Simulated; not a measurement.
Level of theory: DFT PBE, scalar-relativistic, plane waves, PAW. Settings: cutoff 420 eV, Γ-centred meshes spaced at most about 0.3 Å⁻¹, and about 0.25 Å⁻¹ or finer for metals (2π included), Gaussian smearing. Spin is collinear.

Temperature and zero-point effects are left out.

Two relaxed structures of MnPt:

A. (parallel moments up to 3.9 μB)

```yaml
crystal:
  lattice:
    - [3.12411, 0.00000, 0.00000]
    - [0.00000, 3.12411, 0.00000]
    - [0.00000, 0.00000, 3.12411]
  atoms:
    - { symbol: Mn, position: [0.00000, 0.00000, 0.00000] }
    - { symbol: Pt, position: [0.50000, 0.50000, 0.50000] }
```

B. (parallel moments up to 3.7 μB)

```yaml
crystal:
  lattice:
    - [1.43002, 0.82562, 4.28172]
    - [-1.43002, 0.82562, 4.28172]
    - [0.00000, -1.65124, 4.28172]
  atoms:
    - { symbol: Mn, position: [0.00000, 0.00000, 0.00000] }
    - { symbol: Pt, position: [0.50000, 0.50000, 0.50000] }
```

Problem. Which is lower in energy, and by how much?

Solution. A is lower, by 170 meV/atom. A has the caesium chloride type, space group Pm-3m (No. 221), 15.2 Å³/atom and no gap on its mesh; B has the CuPt (L1_1) type, space group R-3m (No. 166), 15.2 Å³/atom and no gap. Counting all near atoms (those within 1.25 times the shortest distance at each site; a plus sign parts nearer from farther groups), A has Mn 8+6, Pt 8+6 and B has Mn 12, Pt 12. Both come from invented guesses. The lowest form computed isn't among them: it has the tetragonally distorted caesium chloride type, space group P4/mmm (No. 123), 15.1 Å³/atom, is reached from a cell as deposited in COD and lies 27 meV/atom below the best shown. Checks on A: no imaginary mode at Γ (other wave vectors untested).

These runs have no spin–orbit coupling, which can matter for Pt. Another magnetic order may lie lower. Cells relaxed within their symmetry can be saddle points. Some structure types and database cells were kept out of the candidates from the start, so a known form may be missing.
